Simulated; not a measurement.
Input file:

```yaml
crystal:
  lattice:
    - [0.0, 2.831, 2.831]
    - [2.831, 0.0, 2.831]
    - [2.831, 2.831, 0.0]
  atoms:
    - { symbol: "Y", position: [0.5, 0.5, 0.5] }
    - { symbol: P, position: [0.0, 0.0, 0.0] }
basis:
  ecutwfc: 420
kpoints:
  mp_grid: { grid: [6, 6, 6] }
hamiltonian:
  xc: pbe
scf:
  occupations: { method: gaussian, width: 0.1 }
output:
  forces: true
  stress: true
  eigenvalues: true
```

Launched with
```bash
dft run input.yaml --threads 1 --pin off --max-ram 2560MiB --backend cpu --events-out ev --progress --plain --runs-dir out
```

All numbers below come from DFT PBE, scalar-relativistic, plane waves, PAW.

Part of what the program printed, abridged (final results; tables in files aren't shown):

```
SCF 1 converged in 6 iterations: F = -4607.680988 eV  dr2 = 1.07e-8
SCF converged after 6 iterations
Free energy (F): -4607.680988 eV
Harris-Foulkes:  -4607.680988 eV  (|F-HF|=3.93e-9)
Internal energy: -4607.680164 eV  (E = F + TS)
E sigma→0 (E₀):  -4607.680576 eV
Entropy (-TS):   -0.000824 eV (-0.412 meV/atom)
Fermi energy:    9.279452 eV
--- Per-component energies (eV) ---
  E_band       = -95.895874
  E_kinetic    = 376.294832
  E_local      = -632.506371  (includes V_loc(G=0)·N_el)
  E_nonlocal   = 83.596982
  E_hartree    = 199.644722
  E_xc         = -236.401899
  E_vxc        = -261.904274  (∫ρ·V_xc dr)
  E_paw        = -3394.681530  (= ΣΔE_a)
  E_vpaw       = -60.667292  (= ΣTr[D̂ρ^β])
  E_aug_tail   = 0.000006  (compensation charges beyond the density's cutoff)
  E_ewald      = -1003.626908
  E_smearing   = -0.000824  (= −TS)
--- Forces (eV/Å), atoms counted from 1 ---
  atom   1  Y      0.00000000     0.00000000     0.00000000
  atom   2  P      0.00000000     0.00000000     0.00000000
--- Stress (GPa, compression-positive) ---
        0.505578       0.000000       0.000000
        0.000000       0.505578       0.000000
        0.000000       0.000000       0.505578
  P = ⅓ Tr σ = 0.5056 GPa (5.056 kbar)
--- Band table (eV; the first three rows and the last of 16) ---
  k-point 0: bands = ["-32.5807", "-12.5104", "-12.5104", "-12.5104", "-0.9006", "9.8709", "9.8709", "9.8709", "10.9810", "10.9810", "10.9810", "11.6900"]
  k-point 1: bands = ["-32.5763", "-12.5789", "-12.5168", "-12.5168", "-0.5668", "8.1606", "8.8099", "8.8099", "11.4850", "11.4850", "11.5112", "13.2114"]
  k-point 2: bands = ["-32.5675", "-12.7113", "-12.5295", "-12.5295", "0.2268", "6.1450", "7.8081", "7.8081", "12.2038", "12.6575", "12.6575", "15.6451"]
  k-point 15: bands = ["-32.5574", "-12.6930", "-12.6284", "-12.6036", "0.3539", "6.9802", "7.5361", "7.5598", "11.1137", "13.4416", "13.5711", "14.4946"]
```

The calculation finished and met its thresholds.

It took 1.3 s on 1 thread of Arm Neoverse V1, with other jobs on the host, peak memory 0.26 GiB.

The k mesh is coarse.